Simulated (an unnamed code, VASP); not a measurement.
## One calculation of FeO (Wuestite), two programs

```
CELL_PARAMETERS angstrom
0.00000 2.15540 2.15540
2.15540 0.00000 2.15540
2.15540 2.15540 0.00000
ATOMIC_POSITIONS crystal
Fe 0.00000 0.00000 0.00000
O 0.50000 0.50000 0.50000
```

Alike in both runs: task relaxation of cell and atoms; functional PBE; k mesh 8 × 8 × 8; occupations fermi-dirac, width 0.05 eV; collinear spin, ferromagnetic start.

```csv
,VASP,unnamed code
version,VASP 6.6.1,unnamed code
potentials or method,"VASP PAW PBE potentials, release 64 (Fe, O)",unnamed-code PAW
plane-wave cutoff (eV),600,420
valence electrons in the cell,14,22
```

```csv
,VASP,unnamed code,unnamed code less VASP
"gap on the k mesh at the Fermi level, each at its own relaxed structure (eV)",none,none,-
net moment per atom (μB),2.00,2.00,+0.001
size of the moment on the site where the two differ most (μB),3.62,3.45,-0.170
relaxed volume (Å³/atom),10.01,10.01,-0.007
relaxed cell length with the largest relative difference (Å),3.048,3.047,-0.0008
```

Site moments also hang on the region over which each program counts them. A gap of «none» marks a metal or a gap that the smearing closes. The two sets of potentials don't hold the same shells in valence.

Caveats: a cell with one magnetic atom can't hold antiferromagnetic order, which such compounds often take; semilocal functionals often make such compounds metallic where correlation or magnetic order opens a gap, which also shifts bond lengths; the relaxation stopped at its first step, so nothing moved (VASP); the plane-wave basis is chosen anew once the cell has moved, so the energies of steps on either side of that aren't comparable (unnamed code); the pressure holds a Pulay correction of +0.6 GPa for the finite cutoff (unnamed code). With open d or f shells a metallic result of PBE can be an artefact of self-interaction; +U or a hybrid may open a gap.

How long it took:

|  | VASP | unnamed code |
| --- | --- | --- |
| wall time | not given | 3.2 s |
| run on | 1 core | 2 threads |
| processor | Intel Xeon Platinum 8259CL (Skylake/Cascade Lake) | Arm Neoverse V2 |
| launch command | `mpirun -np 1 vasp_std > vasp.out` | `dft run input.yaml --threads 2 --pin off --max-ram 5632MiB --backend cpu --events-out ev --progress --plain --runs-dir out` |

Each run was timed once on a host shared with other jobs, which can slow it. The unnamed code's time covers its whole relaxation, of 4 steps. The unnamed code was a development build.
